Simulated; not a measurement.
Pd3S: what changed settings do

The reference input for the program (plane-wave DFT with PAW):

```yaml
crystal:
  lattice:
    - [3.6843544517, -2.6752412418, 0.0]
    - [3.6843544517, 2.6752412418, 0.0]
    - [0.0, 0.0, 6.41634161]
  atoms:
    - { symbol: Pd, position: [0.95935956, 0.65115434, 0.75] }
    - { symbol: Pd, position: [0.34884566, 0.04064044, 0.75] }
    - { symbol: Pd, position: [0.5, 0.5, 0.0] }
    - { symbol: Pd, position: [0.5, 0.5, 0.5] }
    - { symbol: Pd, position: [0.65115434, 0.95935956, 0.25] }
    - { symbol: Pd, position: [0.04064044, 0.34884566, 0.25] }
    - { symbol: S, position: [0.19169227, 0.80830773, 0.25] }
    - { symbol: S, position: [0.80830773, 0.19169227, 0.75] }
basis:
  ecutwfc: 420
kpoints:
  mp_grid: { grid: [4, 4, 2] }
hamiltonian:
  xc: pbe
scf:
  occupations: { method: gaussian, width: 0.1 }
output:
  forces: true
  stress: true
  eigenvalues: true
```

Command:

```bash
dft run input.yaml --threads 2 --pin off --max-ram 2662MiB --backend cpu --events-out ev --progress --plain --runs-dir out
```

The run converges in 8 SCF iterations on 14 irreducible k-points: pressure 2.68 GPa, largest force 0.074 eV/Å, no gap.

Settings here are deliberately varied, not converged. Each trial's input is given as a difference from the reference's; energies are extrapolated to zero smearing where there is one, and pressure is positive in compression.

Trial 1:

```diff
 hamiltonian:
-  xc: pbe
+  xc: blyp
```

What happens?

The run converges in 8 SCF iterations on 14 irreducible k-points: pressure 12.46 GPa, largest force 0.156 eV/Å, no gap. Forces of BLYP on these PAW sets can be off by 10 %.

Trial 2 (volume scaled):

```diff
 crystal:
   lattice:
-    - [3.6843544517, -2.6752412418, 0.0]
-    - [3.6843544517, 2.6752412418, 0.0]
-    - [0.0, 0.0, 6.41634161]
+    - [3.3219727288, -2.4121127771, 0.0]
+    - [3.3219727288, 2.4121127771, 0.0]
+    - [0.0, 0.0, 5.7852500693]
-basis:
-  ecutwfc: 420
+basis: {}
```

What happens?

The run converges in 7 SCF iterations on 14 irreducible k-points: energy 1.10 eV per atom above the reference, pressure 110 GPa, largest force 2.478 eV/Å, no gap.

Trial 3:

```diff
 basis:
-  ecutwfc: 420
+  ecutwfc: 430
 kpoints:
-  mp_grid: { grid: [4, 4, 2] }
+  mp_grid: { grid: [2, 2, 1], shift: [0.5, 0.5, 0.5] }
 scf:
+  max_iter: 40
```

What happens?

The run converges in 8 SCF iterations on 2 irreducible k-points: energy 72.0 meV per atom below the reference, pressure 2.57 GPa, largest force 0.666 eV/Å.

Trial 4:

```diff
 basis:
-  ecutwfc: 420
+  ecutwfc: 500
 kpoints:
-  mp_grid: { grid: [4, 4, 2] }
+  mp_grid: { grid: [1, 1, 1], shift: [0.25, 0.25, 0.25] }
 hamiltonian:
-  xc: pbe
+  xc: r2scan
+magnetization:
+  spin_polarized: true
```

What does the program give?

The run converges in 12 SCF iterations on 1 irreducible k-point: pressure -0.27 GPa, largest force 0.768 eV/Å, gap on the sampled k-points 1.68 eV (the reference is a metal, so it comes from the sampling or the changed settings), cell moment 0.00 μB. It warns that no starting moments were given.

Trial 5 (strained):

```diff
 crystal:
   lattice:
-    - [3.6843544517, -2.6752412418, 0.0]
-    - [3.6843544517, 2.6752412418, 0.0]
-    - [0.0, 0.0, 6.41634161]
+    - [3.7773953789, -2.7843221654, 0.0169776972]
+    - [3.6858188145, 2.6582025028, 0.0180287168]
+    - [0.0304820171, 0.0012603911, 6.3146400318]
 basis:
-  ecutwfc: 420
+  ecutwfc: 220
 kpoints:
-  mp_grid: { grid: [4, 4, 2] }
+  mp_grid: { kspacing: 0.73 }
 scf:
-  occupations: { method: gaussian, width: 0.1 }
+  occupations: { method: methfessel_paxton }
```

What does the program give?

The run converges in 8 SCF iterations on 8 irreducible k-points: energy 4.52 eV per atom above the reference, pressure 5.93 GPa (unreliable at so low a cutoff), largest force 0.320 eV/Å (unreliable too), no gap. It warns that the cutoff lies under the recommended one, 420 eV for these potentials.

Trial 6:

```diff
 kpoints:
-  mp_grid: { grid: [4, 4, 2] }
+  mp_grid: { grid: [3, 1, 1] }
 scf:
-  occupations: { method: gaussian, width: 0.1 }
+  occupations: { method: fermi_dirac, width: "600 K" }
+magnetization:
+  spin_polarized: true
+  initial_magnetization: 3.0
+  spin_locking: { lock_magnetization: hard }
```

What does the program give?

The run converges in 11 SCF iterations on 2 irreducible k-points: energy 345 meV per atom above the reference, pressure 7.86 GPa, largest force 2.104 eV/Å, cell moment 3.00 μB. It warns that the SCF threshold is loose for the stress; that the mesh lowers the symmetry.

Wall times with 8 atoms in the input: PBE single point (5 runs), 1.6 to 7.7 s each; r2SCAN single point, 7.8 s; BLYP single point, 7.9 s. They ran on 2 threads (processor not recorded). This isn't a like-for-like benchmark. The program was a development build.
